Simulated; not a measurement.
# CsH: the effect of functional

CsH:

```
Cs H
1.0
     0.00000    3.25053    3.25053
     3.25053    0.00000    3.25053
     3.25053    3.25053    0.00000
Cs H
1 1
Cartesian
  0.0000 0.0000 0.0000
  3.2505 3.2505 3.2505
```

The cell isn't the ideal one: volume scaled by 1.06.

Alike in all runs:

| Item | Value |
| --- | --- |
| Program | unnamed code |
| Task | single point |
| Potentials or basis | all-electron LAPW, scalar-relativistic |
| Basis error allowed | 0.001 eV/atom |
| k mesh | 7 × 7 × 7 |
| Occupations | fermi-dirac, width 0.05 eV |
| Spin | no spin polarisation |

```csv
functional,cutoff,gap on the mesh (eV),pressure (GPa)
LDA,95 eV (chosen from the basis error),2.29,-1.6
PBEsol,95 eV (chosen from the basis error),2.46,-0.9
r2SCAN,96 eV (chosen from the basis error),?,?
```

What does the run with functional r2SCAN give?

gap on the mesh 2.96 eV; pressure -0.5 GPa.

Caveats: spin-orbit coupling is left out, which moves the levels of the heavy elements; an odd mesh through Γ misses points on the zone boundary, where band edges often lie.

Wall time of the runs with 2 atoms in the input: LDA single point, 1.9 s; PBEsol single point, 2.1 s; r2SCAN single point, 3.4 s. They ran on one thread of AMD EPYC 7R43 (Zen 3). Each time covers all that its run computed. The hosts were shared, and the program was a development build.
